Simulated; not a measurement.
A run of the program is set up as follows.

The input input.yaml:

```yaml
crystal:
  lattice:
    - [3.627, 0.0, 0.0]
    - [0.0, 3.627, 0.0]
    - [0.0, 0.0, 5.973]
  atoms:
    - { symbol: As, position: [0.5, 0.0, 0.265] }
    - { symbol: As, position: [0.0, 0.5, 0.735] }
    - { symbol: Fe, position: [0.5, 0.0, 0.67], spin: 3.0 }
    - { symbol: Fe, position: [0.0, 0.5, 0.33], spin: 3.0 }
    - { symbol: Fe, position: [0.5, 0.5, 0.0], spin: 3.0 }
    - { symbol: Fe, position: [0.0, 0.0, 0.0], spin: 3.0 }
hamiltonian:
  xc: pbesol
  pseudopotentials: { kind: paw }
magnetization:
  spin_polarized: true
kpoints:
  mp_grid: { grid: [7, 7, 5] }
scf:
  occupations: { method: fermi_dirac, width: 0.05 }
output:
  forces: true
  stress: true
  eigenvalues: true
```

Potentials or basis: built-in PAW.

Launch:

```bash
$ dft run input.yaml --threads 2 --pin off --max-ram 5632MiB --backend cpu --events-out ev --progress --plain --runs-dir out
```

**Question.** Predict the net moment.

**Answer.** 6.60 μB per cell.

**Question.** Predict the absolute moment.

**Answer.** 7.21 μB per cell.

**Question.** Estimate the site moments.

**Answer.** As -0.05; Fe +2.31, +1.05 μB.

Forces in eV/Å, atoms in the order of the input:
```
As   0.000  0.000 -0.193
As   0.000  0.000  0.193
Fe   0.000  0.000  0.319
Fe   0.000  0.000 -0.319
Fe   0.000  0.000  0.000
Fe   0.000  0.000  0.000
```

Caveat: only a ferromagnetic start was run, and an antiferromagnetic order may lie lower in energy; the PAW data sets come from PBE, with cores solved anew for the run's functional, which leaves a small shift of forces and pressure.

Time and hardware: the PBEsol single point behind this (6 atoms in its input) took 9.8 s (wall time) on 2 threads of Intel Xeon 6975P-C (Granite Rapids), with a peak memory of 0.65 GiB. The host was shared, so the time is rough. The program was a development build.
